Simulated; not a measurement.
Sn2Ir: strain energy, fitted

Sn2Ir, Fm-3m, a = 6.365 Å. The structure is a COD entry; whether it is the stable form wasn't checked. The program: r2SCAN, PAW, 500 eV, Γ-centred 8×8×6 mesh on 6 atoms, Gaussian smearing 0.10 eV; no spin polarisation. Series: biaxial strain in the a-b plane, c and atoms relaxed; x is the strain in per cent. The axes a, b, c are those of the computed cell (4.501, 4.501, 6.365 Å), along [1 1 0], [-1 1 0], [0 0 1] of the cell named above. y is the free energy over the unstrained cell, V0 = 21.487 Å³/atom.

| x (%) | y (meV/atom) |
| --- | --- |
| -4.5 | ? |
| -3.0 | 20.79 |
| -1.5 | 5.08 |
| 0.0 | 0.00 |
| 1.5 | 4.77 |
| 3.0 | 19.77 |
| 4.5 | 45.08 |

Q: Fit y = c2 x² + c3 x³ to the other rows, turn c2 into a modulus, and predict the missing energy.

A: Least squares on the rows shown. y = 2.2664 x² − 0.010503 x³. In eV per unit strain² c2 is 22.66; M is the biaxial modulus (E = M V0 ε²): 22.66 × 160.2 / (21.487) = 169 GPa. The unstrained cell keeps some stress along the strain, worth a slope of -0.05 meV/atom per %, which the form leaves out. At x = -4.5 the fit asked for gives 46.85 meV/atom. The run gave 48.25 meV/atom, so the fit is 1.40 meV/atom too low, 2.9 % of the span of the series, against an rms of 0.22 meV/atom on the fitted rows. The row lies outside the fitted range. With a term in x⁴ added, a fit to the same known rows predicts 48.68 meV/atom, so most of the miss is curvature that the known rows already hold.

Spin–orbit coupling is left out, which can shift energies with elements as heavy as these.

Wall-clock times with 6 atoms in the input, where recorded: r2SCAN single point, 53 s; r2SCAN cell relaxation (6 runs), 4.3 to 5.6 min each. They ran on one thread of Arm Neoverse V1. Launch command: `dft run input.yaml --threads 1 --pin off --max-ram 2560MiB --backend cpu --events-out ev --progress --plain --runs-dir out`. Each time covers all that its run computed. The hosts were shared, and the program was a development build.
